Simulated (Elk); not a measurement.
Files that Elk wrote for AgSbTe2, in atomic units. Computed with DFT, PBE, all-electron APW+lo, Dirac cores, scalar-relativistic bands in Elk 11.2.3 with local patches.

```xyz
4
Lattice="4.3490 0.0000 0.0000 0.0000 4.3490 0.0000 0.0000 0.0000 6.0608" Properties=species:S:1:pos:R:3 pbc="T T T"
Ag    2.1745    2.1745    0.0000
Sb    0.0000    0.0000    3.0304
Te    2.1745    2.1745    3.0304
Te    0.0000    0.0000    0.0000
```

Structure from Materials Project entry mp-12359 (possibly hypothetical), not relaxed further.

Sampling and basis: a Γ-centred 8×8×6 k mesh, Fermi–Dirac smearing of 0.0544 eV, R·Kmax = 8 on the mean sphere radius, lmax = 10, no spin polarisation; no run of a second program bears this one out, and levels, gaps and moments can depend on Elk's basis and start.

EFG.OUT

```
(electric field gradient tensor is in Cartesian coordinates)
Species :    1 (Ag), atom :    1
 EFG tensor :
  0.3673907915E-02  0.1023617284E-16 -0.2758240554E-16
  0.1023617284E-16  0.3673907915E-02  0.1164075519E-16
 -0.2758240554E-16  0.1164075519E-16 -0.7347815829E-02
 trace :   0.2688821388E-16
 eigenvalues :
 -0.7347815829E-02  0.3673907915E-02  0.3673907915E-02
Species :    2 (Sb), atom :    1
 EFG tensor :
 -0.3533155662     -0.7996178248E-17 -0.7415067648E-16
 -0.7996178248E-17 -0.3533155662     -0.1336396396E-16
 -0.7415067648E-16 -0.1336396396E-16  0.7066311323    
 trace :  -0.6883382753E-14
 eigenvalues :
 -0.3533155662     -0.3533155662      0.7066311323    
Species :    3 (Te), atom :    1
 EFG tensor :
  -1.190532157     -0.3486487746E-17 -0.1967381302E-15
 -0.3486487746E-17  -1.190532157      0.6637848059E-17
 -0.1967381302E-15  0.6637848059E-17   2.381064314    
 trace :   0.4174438573E-13
 eigenvalues :
  -1.190532157      -1.190532157       2.381064314    
Species :    3 (Te), atom :    2
 EFG tensor :
   1.081503379      0.2938786698E-16  0.2063946004E-15
  0.2938786698E-16   1.081503379      0.4559727863E-17
  0.2063946004E-15  0.4559727863E-17  -2.163006758    
 trace :   0.5329070518E-14
 eigenvalues :
  -2.163006758       1.081503379       1.081503379
```

EVALCORE.OUT

```
Species :    1 (Ag), atom :    1
 n =  1, l =  0, k =  1 :   -930.0104061    
 n =  2, l =  0, k =  1 :   -136.6092909    
 n =  2, l =  1, k =  1 :   -126.9237118    
 n =  2, l =  1, k =  2 :   -120.4801032    
 n =  3, l =  0, k =  1 :   -24.76663979    
 n =  3, l =  1, k =  1 :   -20.91426784    
 n =  3, l =  1, k =  2 :   -19.77697778    
 n =  3, l =  2, k =  2 :   -12.95935048    
 n =  3, l =  2, k =  3 :   -12.73030615    
Species :    2 (Sb), atom :    1
 n =  1, l =  0, k =  1 :   -1112.598920    
 n =  2, l =  0, k =  1 :   -168.9442534    
 n =  2, l =  1, k =  1 :   -158.0254062    
 n =  2, l =  1, k =  2 :   -148.7711102    
 n =  3, l =  0, k =  1 :   -32.82986261    
 n =  3, l =  1, k =  1 :   -28.36801864    
 n =  3, l =  1, k =  2 :   -26.66033534    
 n =  3, l =  2, k =  2 :   -18.78485185    
 n =  3, l =  2, k =  3 :   -18.42996487    
 n =  4, l =  0, k =  1 :   -5.099490343    
 n =  4, l =  1, k =  1 :   -3.591104314    
 n =  4, l =  1, k =  2 :   -3.275603665    
Species :    3 (Te), atom :    1
 n =  1, l =  0, k =  1 :   -1161.159984    
 n =  2, l =  0, k =  1 :   -177.6862921    
 n =  2, l =  1, k =  1 :   -166.4491073    
 n =  2, l =  1, k =  2 :   -156.3615483    
 n =  3, l =  0, k =  1 :   -35.05713599    
 n =  3, l =  1, k =  1 :   -30.43827003    
 n =  3, l =  1, k =  2 :   -28.55805209    
 n =  3, l =  2, k =  2 :   -20.41409916    
 n =  3, l =  2, k =  3 :   -20.02093869    
 n =  4, l =  0, k =  1 :   -5.655000926    
 n =  4, l =  1, k =  1 :   -4.068006945    
 n =  4, l =  1, k =  2 :   -3.711189887    
Species :    3 (Te), atom :    2
 n =  1, l =  0, k =  1 :   -1161.142643    
 n =  2, l =  0, k =  1 :   -177.6689958    
 n =  2, l =  1, k =  1 :   -166.4318043    
 n =  2, l =  1, k =  2 :   -156.3442469    
 n =  3, l =  0, k =  1 :   -35.03976856    
 n =  3, l =  1, k =  1 :   -30.42090519    
 n =  3, l =  1, k =  2 :   -28.54068270    
 n =  3, l =  2, k =  2 :   -20.39674606    
 n =  3, l =  2, k =  3 :   -20.00358411    
 n =  4, l =  0, k =  1 :   -5.637410570    
 n =  4, l =  1, k =  1 :   -4.050389396    
 n =  4, l =  1, k =  2 :   -3.693552509
```

LINENGY.OUT

```
Species : 1 (Ag), atom : 1
 APW functions :
  l = 0, energy derivative = 0 :   0.1500000000    
  l = 1, energy derivative = 0 :   0.1500000000    
  l = 2, energy derivative = 0 :   0.1500000000    
  l = 3, energy derivative = 0 :   0.1500000000    
  l = 4, energy derivative = 0 :   0.1500000000    
  l = 5, energy derivative = 0 :   0.1500000000    
  l = 6, energy derivative = 0 :   0.1500000000    
  l = 7, energy derivative = 0 :   0.1500000000    
  l = 8, energy derivative = 0 :   0.1500000000    
  l = 9, energy derivative = 0 :   0.1500000000    
  l = 10, energy derivative = 0 :   0.1500000000    
 local-orbital functions :
  l.o. = 1, l = 0, energy derivative = 0 :   0.1500000000    
  l.o. = 1, l = 0, energy derivative = 1 :   0.1500000000    
  l.o. = 2, l = 1, energy derivative = 0 :   0.1500000000    
  l.o. = 2, l = 1, energy derivative = 1 :   0.1500000000    
  l.o. = 3, l = 2, energy derivative = 0 :   0.1500000000    
  l.o. = 3, l = 2, energy derivative = 1 :   0.1500000000    
  l.o. = 4, l = 0, energy derivative = 0 :   0.1500000000    
  l.o. = 4, l = 0, energy derivative = 0 :   -3.145209674    
  l.o. = 5, l = 1, energy derivative = 0 :   0.1500000000    
  l.o. = 5, l = 1, energy derivative = 0 :   -1.803221547    
  l.o. = 6, l = 2, energy derivative = 0 :   0.1500000000    
  l.o. = 6, l = 2, energy derivative = 0 :   0.9927427669E-01
Species : 2 (Sb), atom : 1
 APW functions :
  l = 0, energy derivative = 0 :   0.1500000000    
  l = 1, energy derivative = 0 :   0.1500000000    
  l = 2, energy derivative = 0 :   0.1500000000    
  l = 3, energy derivative = 0 :   0.1500000000    
  l = 4, energy derivative = 0 :   0.1500000000    
  l = 5, energy derivative = 0 :   0.1500000000    
  l = 6, energy derivative = 0 :   0.1500000000    
  l = 7, energy derivative = 0 :   0.1500000000    
  l = 8, energy derivative = 0 :   0.1500000000    
  l = 9, energy derivative = 0 :   0.1500000000    
  l = 10, energy derivative = 0 :   0.1500000000    
 local-orbital functions :
  l.o. = 1, l = 0, energy derivative = 0 :   0.1500000000    
  l.o. = 1, l = 0, energy derivative = 1 :   0.1500000000    
  l.o. = 2, l = 1, energy derivative = 0 :   0.1500000000    
  l.o. = 2, l = 1, energy derivative = 1 :   0.1500000000    
  l.o. = 3, l = 2, energy derivative = 0 :   0.1500000000    
  l.o. = 3, l = 2, energy derivative = 1 :   0.1500000000    
  l.o. = 4, l = 2, energy derivative = 0 :   0.1500000000    
  l.o. = 4, l = 2, energy derivative = 0 :  -0.8646136498    
  l.o. = 5, l = 0, energy derivative = 0 :   0.1500000000    
  l.o. = 5, l = 0, energy derivative = 0 :   0.9977986973E-01
Species : 3 (Te), atom : 1
 APW functions :
  l = 0, energy derivative = 0 :   0.1500000000    
  l = 1, energy derivative = 0 :   0.1500000000    
  l = 2, energy derivative = 0 :   0.1500000000    
  l = 3, energy derivative = 0 :   0.1500000000    
  l = 4, energy derivative = 0 :   0.1500000000    
  l = 5, energy derivative = 0 :   0.1500000000    
  l = 6, energy derivative = 0 :   0.1500000000    
  l = 7, energy derivative = 0 :   0.1500000000    
  l = 8, energy derivative = 0 :   0.1500000000    
  l = 9, energy derivative = 0 :   0.1500000000    
  l = 10, energy derivative = 0 :   0.1500000000    
 local-orbital functions :
  l.o. = 1, l = 0, energy derivative = 0 :   0.1500000000    
  l.o. = 1, l = 0, energy derivative = 1 :   0.1500000000    
  l.o. = 2, l = 1, energy derivative = 0 :   0.1500000000    
  l.o. = 2, l = 1, energy derivative = 1 :   0.1500000000    
  l.o. = 3, l = 2, energy derivative = 0 :   0.1500000000    
  l.o. = 3, l = 2, energy derivative = 1 :   0.1500000000    
  l.o. = 4, l = 2, energy derivative = 0 :   0.1500000000    
  l.o. = 4, l = 2, energy derivative = 0 :   -1.148474810    
  l.o. = 5, l = 0, energy derivative = 0 :   0.1500000000    
  l.o. = 5, l = 0, energy derivative = 0 :  -0.2268055641E-01
Species : 3 (Te), atom : 2
 APW functions :
  l = 0, energy derivative = 0 :   0.1500000000    
  l = 1, energy derivative = 0 :   0.1500000000    
  l = 2, energy derivative = 0 :   0.1500000000    
  l = 3, energy derivative = 0 :   0.1500000000    
  l = 4, energy derivative = 0 :   0.1500000000    
  l = 5, energy derivative = 0 :   0.1500000000    
  l = 6, energy derivative = 0 :   0.1500000000    
  l = 7, energy derivative = 0 :   0.1500000000    
  l = 8, energy derivative = 0 :   0.1500000000    
  l = 9, energy derivative = 0 :   0.1500000000    
  l = 10, energy derivative = 0 :   0.1500000000    
 local-orbital functions :
  l.o. = 1, l = 0, energy derivative = 0 :   0.1500000000    
  l.o. = 1, l = 0, energy derivative = 1 :   0.1500000000    
  l.o. = 2, l = 1, energy derivative = 0 :   0.1500000000    
  l.o. = 2, l = 1, energy derivative = 1 :   0.1500000000    
  l.o. = 3, l = 2, energy derivative = 0 :   0.1500000000    
  l.o. = 3, l = 2, energy derivative = 1 :   0.1500000000    
  l.o. = 4, l = 2, energy derivative = 0 :   0.1500000000    
  l.o. = 4, l = 2, energy derivative = 0 :   -1.130724252    
  l.o. = 5, l = 0, energy derivative = 0 :   0.1500000000    
  l.o. = 5, l = 0, energy derivative = 0 :  -0.4255815480E-02
```

Convert the first atom's largest eigenvalue in EFG.OUT to Vzz in SI units.

Elk prints second derivatives of an electron's potential energy, so Vzz = −(-0.0073) × 9.7174×10²¹ V/m² = 0.07×10²¹ V/m².

The reference level, the Fermi level, lies at 0.21292 Ha. How far below it, in eV, is the 2s level of the first atom?

3723.1 eV.

The Elk run behind this (4 atoms in its input) took 3.3 min of wall time on one thread (processor not recorded).
